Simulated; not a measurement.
## HfSeS: equation of state with LDA

HfSeS:

```xyz
3
Lattice="3.7020 0.0000 0.0000 -1.8510 3.2061 0.0000 0.0000 0.0000 6.2832" Properties=species:S:1:pos:R:3 pbc="T T T"
Hf    0.0000    0.0000    6.2085
Se    0.0000    2.1374    1.5236
S     1.8510    1.0687    4.8342
```

The cell comes from a database or a generator and needn't be the stable form of this composition.

```json
{
 "Program": "unnamed code",
 "Task": "equation of state",
 "Functional": "LDA",
 "Potentials or basis": "all-electron LAPW, scalar-relativistic",
 "Basis error allowed": "0.002 eV/atom",
 "k mesh": "8 × 8 × 5",
 "Occupations": "fermi-dirac, width 0.05 eV",
 "Spin": "no spin polarisation"
}
```

```
Equilibrium volume                        : 23.81 Å³/atom
Bulk modulus at fixed shape and positions : 94 GPa
Pressure derivative of the bulk modulus   : 4.1
```

Energy against volume, from the lowest point:
```
volume (Å³/atom)  energy (meV/atom)
          23.367               2.46
          23.864               0.00
          24.361               3.54
          24.858              12.47
          25.355              26.26
          25.853              44.42
          26.350              66.50
```

All runs of the series together: 4.1 min on 2 threads of Arm Neoverse V1, on a shared host.

Caveat: the cell was scaled at fixed shape and fractional positions, which overstates the stiffness of a crystal with free parameters, most of all of layers and chains. The run has no spin-orbit coupling, so splittings on Hf are missing.
